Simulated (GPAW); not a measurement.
Runs of GPAW 26.7.0 on CdSe. It takes space group F-43m (No. 216, cubic). The conventional cell has a = 6.141 Å, b = 6.141 Å, c = 6.141 Å, α = 90.00°, β = 90.00°, γ = 90.00°. Around Cd (site symmetry -43m) lie 4 Se at 2.66 Å. Se (site symmetry -43m) is surrounded by 4 Cd at 2.66 Å. Measurements of this composition are mostly on another form, of space group No. 186.

```tsv
task	level	potentials or basis	cell	k mesh	cutoff (eV)	maxiter	optimizer	fmax	max steps	target pressure	mesh quality	gap on the mesh (eV)	pressure (GPa)	relaxed volume (Å³/atom)
relaxation of cell and atoms	RPBE+D3(BJ)	the program's PAW data sets (release 1.2.1) made for this functional, pw	relaxed to -1 GPa	8 × 8 × 8	600	150	FIRE	0.05 eV/Å	40	-1 GPa	not flagged	(a)	-0.7	-
relaxation of cell and atoms	revPBE+D3(BJ)	the program's PAW data sets (release 1.2.1) made for this functional, pw	relaxed	8 × 8 × 8	600	150	LBFGS	0.02 eV/Å	60	-	not flagged	0.74	0.1	28.06
relaxation of cell and atoms	PBEsol+D3(BJ)	PAW data sets generated in the run's folder for this functional, pw	relaxed to 10 GPa	8 × 8 × 8	600	150	BFGS	0.01 eV/Å	100	10 GPa	not flagged	(b)	10.0	-
relaxation of cell and atoms	revPBE+D4	the program's PAW data sets (release 1.2.1) made for this functional, pw	relaxed	8 × 8 × 8	600	150	BFGS	0.02 eV/Å	60	-	not flagged	0.72	0.0	28.34
relaxation of cell and atoms	RPBE+D4	the program's PAW data sets (release 1.2.1) made for this functional, pw	relaxed	8 × 8 × 8	600	150	BFGS	0.05 eV/Å	40	-	not flagged	0.76	0.0	28.43
relaxation of cell and atoms	BLYP+D3(BJ)	PAW data sets generated in the run's folder for this functional, pw	relaxed	8 × 8 × 8	600	150	LBFGS	0.02 eV/Å	60	-	not flagged	0.50	0.0	28.47
single point	PBE0-1/3	GPAW PAW data sets (gpaw-data 1.2.1), pw	as given	3 × 3 × 3	450	60	-	-	-	-	coarse	2.78	-	-
relaxation of cell and atoms	PBEsol+D4	PAW data sets generated in the run's folder for this functional, pw	relaxed	8 × 8 × 8	600	150	BFGS	0.05 eV/Å	100	-	not flagged	0.53	0.2	27.39
```

Alike in all rows: no spin polarisation; smearing fermi-dirac 0.05 eV.

**Question.** Estimate the missing entries.

**Answer.** (a) 0.90; (b) 0.78.

Caveats: some runs use coarse meshes; the real-space grid changes only in steps as the cell moves (some runs); the volume moved by over 15 % at a fixed basis, so the end points are rough (some runs); exact exchange converges slowly with the k mesh, and this mesh is small (some runs); the PAW data sets were made with another functional, which shifts forces and pressure a little (some runs).

A k mesh can miss the band edges, and the runs leave out spin-orbit coupling on Cd, Se.

Time and hardware: 8 timed runs behind this (inputs of 2 atoms) took 46 s to 9.2 min of wall time each (median 90 s), on one thread of Arm Neoverse V1 or Arm Neoverse V2. Among them: BLYP+D3(BJ) cell relaxation, 46 s; revPBE+D3(BJ) cell relaxation, 47 s; revPBE+D4 cell relaxation, 89 s; RPBE+D4 cell relaxation, 91 s; RPBE+D3(BJ) cell relaxation, 2.1 min; PBE0-1/3 single point, 9.2 min. This isn't a like-for-like benchmark. The hosts were shared with other jobs, which can slow a run.
